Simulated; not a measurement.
The following input was run with an electronic-structure code.

```yaml
crystal:
  lattice:
    - [4.3133918351, 0.0, 0.0]
    - [-2.1566959176, 3.7355069057, 0.0]
    - [0.0, 0.0, 6.3418059686]
  atoms:
    - { symbol: Sn, position: [0.0, 0.0, 0.5] }
    - { symbol: Br, position: [0.6666666667, 0.3333333333, 0.2349479353] }
    - { symbol: Br, position: [0.3333333333, 0.6666666667, 0.7650520647] }
basis:
  ecutwfc: 420
kpoints:
  mp_grid: { grid: [9, 9, 4] }
  band_path: { path: [VBM, CBM], npoints: 2 }
hamiltonian:
  xc: pbe
  dispersion: d3bj
scf:
  occupations: { method: gaussian, width: 0.02 }
output:
  forces: false
  stress: false
  eigenvalues: true
magnetization:
  noncollinear: true
  spin_orbit: true
checkpoint:
  read: start.run
  write: ck
  compress: false
  write_wavefunctions: false
  write_every: 100000
```

Command:
```bash
dft run input.yaml --threads 1 --pin off --max-ram 2560MiB --backend cpu --events-out ev --progress --plain --runs-dir out
```

Computed with an electronic-structure code, DFT PBE+D3(BJ), spin-orbit coupling, plane waves, PAW.

Abridged output:

```
Warning: checkpoint.read: basis.xc_grid differs: saved 2, current 1 (points along each axis for each point of the dense box; ...
Pseudopotentials: kind: paw_fr
Pseudopotential: Sn, paw_fr, valence charge 14, recommended cutoff 420 eV (normal)#standard-fr
Pseudopotential: Br, paw_fr, valence charge 7, recommended cutoff 420 eV (normal)#standard-fr
Functional definition: PBE
non-collinear run that drives no moment, with spin-orbit: no starting moment large enough to seed its density (crystal.atoms[].spin), no starting occupations that ask for one, no magnetisation constraint and no magnetic field, so the semilocal B_xc is pinned to zero
Crystal: 3 atoms, lattice volume = 102.184 Å³
Basis set: ecut = 420 eV, 1983 PW (Γ)
Bands: 36, of which v1, the nominal top of the filled ones, is band 28 counted from 1 (27 counted from 0)
Symmetry: 12 space group operations + 12 with time reversal
Magnetic group: BNS 164.86 (UNI 1316), of the structure as read, at distance tolerance 4.7e-5 Å
k-points: 43 of 324
Projection manifold: j_resolved (fully-relativistic pseudo-atomic orbitals)
Initial density: read from a saved state, or passed on in memory by an earlier SCF of this step, an earlier step, the calling program or the single point that the run made first
Initial wavefunctions: pseudopotential atomic-orbital guess
Functional: x = pbe(κ = 0.804, μ = 0.21951497), c = pbe(β = 0.06672455)
SCF iter   1: F=—  HF=-11596.441276 eV  |F-HF|=—  |Δ(HF+E_count)|=         —  Δρ=4.00e-6  dr2=1.13e-8  dr2_m=0.00e0 (ungated) ethr=9.66e-7  |M|=0.00e0 ∫|m|=0.00e0 μB  |m|>n=0.0e0 m-floor=0.0e0 τ_xc=0.0e0  β_m=0.30  ⟨swp⟩=3.1  Hψ=6539  notcnv=0
spin=Noncollinear: Resta preconditioning applied to the charge; magnetization (m_x, m_y, m_z) channels mix plain (no charge-response kernel on spin).
SCF iter   2: F=—  HF=-11596.441188 eV  |F-HF|=—  |Δ(HF+E_count)|=   8.86e-5  Δρ=1.91e-6  dr2=4.61e-9  dr2_m=0.00e0 (ungated) ethr=4.04e-11  |M|=0.00e0 ∫|m|=0.00e0 μB  |m|>n=0.0e0 m-floor=0.0e0 τ_xc=0.0e0  β_m=0.32  ⟨swp⟩=7.6  Hψ=3450  notcnv=0
SCF iter   3: F=-11596.441188 eV  HF=-11596.441188 eV  |F-HF|=1.00e-8  |Δ(HF+E_count)|=   5.73e-9  Δρ=1.38e-6  dr2=2.75e-9  dr2_m=0.00e0 (ungated) ethr=1.65e-11  |M|=0.00e0 ∫|m|=0.00e0 μB  |m|>n=0.0e0 m-floor=0.0e0 τ_xc=0.0e0  ⟨swp⟩=1.0  Hψ=1854  notcnv=0
SCF 1 converged in 3 iterations: F = -11596.441188 eV  dr2 = 2.75e-9
SCF converged after 3 iterations
Magnetization: |M| = 0.0000 μB, M = (+0.0000, +0.0000, +0.0000) μB
Absolute magnetization: 0.0000 μB (∫|m|)
  site 0: m = (+0.0000, +0.0000, +0.0000) μB, |m| = 0.0000 μB  (R = 1.24 Å)
  site 1: m = (+0.0000, +0.0000, +0.0000) μB, |m| = 0.0000 μB  (R = 1.24 Å)
  site 2: m = (+0.0000, +0.0000, +0.0000) μB, |m| = 0.0000 μB  (R = 1.24 Å)
Free energy (F): -11596.441188 eV
Harris-Foulkes:  -11596.441188 eV  (|F-HF|=1.00e-8)
Internal energy: -11596.441188 eV  (E = F + TS)
E sigma→0 (E₀):  -11596.441188 eV
Fermi energy:    4.616840 eV
--- Per-component energies (eV) ---
  E_band       = -199.017352
  E_kinetic    = 450.156411
  E_local      = -1856.065627  (includes V_loc(G=0)·N_el)
  E_nonlocal   = 107.533265
  E_hartree    = 885.785737
  E_xc         = -911.933789
  E_vxc        = -302.733300  (∫ρ·V_xc dr)
  E_paw        = -8627.063755  (= ΣΔE_a)
  E_vpaw       = -369.478430  (= ΣTr[D̂ρ^β])
  E_aug_tail   = -0.000001  (compensation charges beyond the density's cutoff)
  E_ewald      = -1644.134859
  E_disp       = -0.718570  (pairwise vdW)
  E_smearing   =  0.000000  (= −TS)
--- Band table (eV; the first three rows and the last of 43) ---
  k-point 0: bands = ["-17.7798", "-17.7798", "-17.7783", "-17.7783", "-16.7430", "-16.7430", "-16.7398", "-16.7398", "-16.7384", "-16.7384", "-10.7870", "-10.7870", "-10.2796", "-10.2796", "-2.4816", "-2.4816", "1.6300", "1.6300", "1.6700", "1.6700", "2.0357", "2.0357", "2.0699", "2.0699", "2.4221", "2.4221", "2.4994", "2.4994", "5.8242", "5.8242", "7.0748", "7.0748", "7.4762", "7.4762", "10.7809", "10.7809"]
  k-point 1: bands = ["-17.7798", "-17.7798", "-17.7783", "-17.7783", "-16.7430", "-16.7430", "-16.7398", "-16.7398", "-16.7384", "-16.7384", "-10.7256", "-10.7256", "-10.3535", "-10.3535", "-2.3894", "-2.3894", "1.3996", "1.3996", "1.7874", "1.7874", "1.8531", "1.8531", "1.9633", "1.9633", "2.1576", "2.1576", "3.2218", "3.2218", "5.6854", "5.6854", "6.9832", "6.9832", "7.3817", "7.3817", "10.9761", "10.9761"]
  k-point 2: bands = ["-17.7798", "-17.7798", "-17.7783", "-17.7783", "-16.7430", "-16.7430", "-16.7398", "-16.7398", "-16.7384", "-16.7384", "-10.6170", "-10.6170", "-10.4745", "-10.4745", "-2.2903", "-2.2903", "1.1667", "1.1667", "1.7074", "1.7074", "1.8493", "1.8493", "1.9311", "1.9311", "2.2052", "2.2052", "3.5992", "3.5992", "5.5200", "5.5200", "6.8954", "6.8954", "7.2919", "7.2919", "11.0640", "11.0640"]
  k-point 42: bands = ["-17.7815", "-17.7815", "-17.7764", "-17.7764", "-16.7451", "-16.7451", "-16.7432", "-16.7432", "-16.7341", "-16.7341", "-10.2775", "-10.2775", "-10.2758", "-10.2758", "-2.6731", "-2.6731", "0.0111", "0.0111", "0.0892", "0.0892", "0.4490", "0.4490", "2.1389", "2.1389", "2.2591", "2.2591", "3.7135", "3.7135", "6.9547", "6.9547", "7.2167", "7.2167", "7.9715", "7.9715", "11.5887", "11.5887"]
```

The run converged.

Time: 120 s on 1 thread of Arm Neoverse V2, on a shared host, peak memory 0.5 GiB.

The run starts from the saved density of an earlier one, so iterations and time are fewer than from atoms.